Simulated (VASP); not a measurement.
Crystal: K3ScBr6.

```
K Sc Br
1.0
     0.00000    5.69842    5.69842
     5.69842    0.00000    5.69842
     5.69842    5.69842    0.00000
K Sc Br
3 1 6
Cartesian
  8.5476 8.5476 8.5476
  2.8492 2.8492 2.8492
  5.6984 5.6984 5.6984
  0.0000 0.0000 0.0000
  2.6381 5.6984 5.6984
  5.6984 5.6984 2.6381
  8.7587 5.6984 5.6984
  5.6984 2.6381 5.6984
  5.6984 8.7587 5.6984
  5.6984 5.6984 8.7587
```

The cell comes from a database or a generator and needn't be the stable form of this composition.

| Item | Value |
| --- | --- |
| Program | VASP 6.6.1 |
| Task | relaxation of cell and atoms |
| Functional | PBE |
| Potentials or basis | VASP PAW PBE potentials, release 64 (K_sv, Sc_sv, Br) |
| Cutoff | 600 eV |
| k mesh | 4 × 4 × 4 |
| Occupations | gaussian, width 0.02 eV |
| Spin | no spin polarisation |

At the start: pressure 0.6 GPa; volume 37.01 Å³/atom.

Task: Where does the relaxation end?

Result: Over 5 steps the energy falls by 2.5 meV/atom and the volume is 38.41 Å³/atom (+3.8 %); space group Fm-3m (No. 225, to 0.05 Å).

The path:
```csv
step,energy change (eV),largest force (eV/Å),pressure (GPa),volume (Å³)
1,0.0000,0.0092,0.58,370.08
2,-0.0169,0.0917,0.16,377.35
3,-0.0186,0.1267,-0.01,380.58
4,-0.0227,0.0791,-0.01,381.91
5,-0.0254,0.0001,0.01,384.13
```

Final structure:
```
K Sc Br
1.0
     0.00000    5.76966    5.76966
     5.76966    0.00000    5.76966
     5.76966    5.76966    0.00000
K Sc Br
3 1 6
Direct
  0.75000 0.75000 0.75000
  0.25000 0.25000 0.25000
  0.50000 0.50000 0.50000
  0.00000 0.00000 0.00000
  0.77014 0.22986 0.22986
  0.22986 0.22986 0.77014
  0.22986 0.77014 0.77014
  0.22986 0.77014 0.22986
  0.77014 0.22986 0.77014
  0.77014 0.77014 0.22986
```

The PBE cell relaxation behind this (10 atoms in its input) took 38 min (wall time) on one MPI rank of AMD EPYC 9R45 (Zen 5). The command was `mpirun -np 1 vasp_std > vasp.out`. The host was shared with other jobs, which can slow a run.
